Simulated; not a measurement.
TiPd under changes of volume

One of the cells (16.079 Å³/atom); the others are scaled copies at fixed shape and fractional positions:

```
CELL_PARAMETERS angstrom
3.18000 0.00000 0.00000
0.00000 3.18000 0.00000
0.00000 0.00000 3.18000
ATOMIC_POSITIONS crystal
Pd 0.00000 0.00000 0.00000
Ti 0.50000 0.50000 0.50000
```

- Program: an electronic-structure code
- Functional: HSE06
- Potentials or basis: built-in PAW
- Cutoff: 420 eV (not typed: the program's choice for these potentials)
- k mesh: 6 × 6 × 6
- Occupations: fermi-dirac, width 0.05 eV
- Spin: no spin polarisation

| volume (Å³/atom) | energy over the lowest point (meV/atom) | pressure (GPa) |
| --- | --- | --- |
| 15.114 | ? | ? |
| 15.436 | 2.52 | 3.1 |
| 15.757 | 0.00 | -0.4 |
| 16.079 | 3.75 | -3.4 |
| 16.400 | 12.81 | -6.1 |
| 16.722 | 27.24 | -8.5 |
| 17.043 | 46.41 | -10.7 |

Task: What does the run at 15.114 Å³/atom give?

Result: Energy over the lowest point 12.64 meV/atom; pressure 7.0 GPa.

Worked out: A Birch-Murnaghan fit of order 3 (a polynomial in V^(-2/3)) to the other rows has its minimum at 15.72 Å³/atom with B0 = V·E''(V) = 148 GPa (rough, since the energies scatter). It gives 11.48 meV/atom at 15.114 Å³/atom, against the run's 12.64, and -dE/dV = 6.2 GPa, against 7.0.

Energies are extrapolated to zero smearing.

Caveats: the PAW data sets come from PBE, with cores solved anew for the run's functional, which leaves a small shift of forces and pressure; the thresholds are loose for stress.

Timing: 7 timed runs behind this (HSE06 single point; inputs of 2 atoms) took 16 to 30 s of wall time each (median 23 s), on one NVIDIA H100 GPU, with 2 threads of AMD EPYC 7R13 (Zen 3). The hosts were shared with other jobs. The program was a development build.
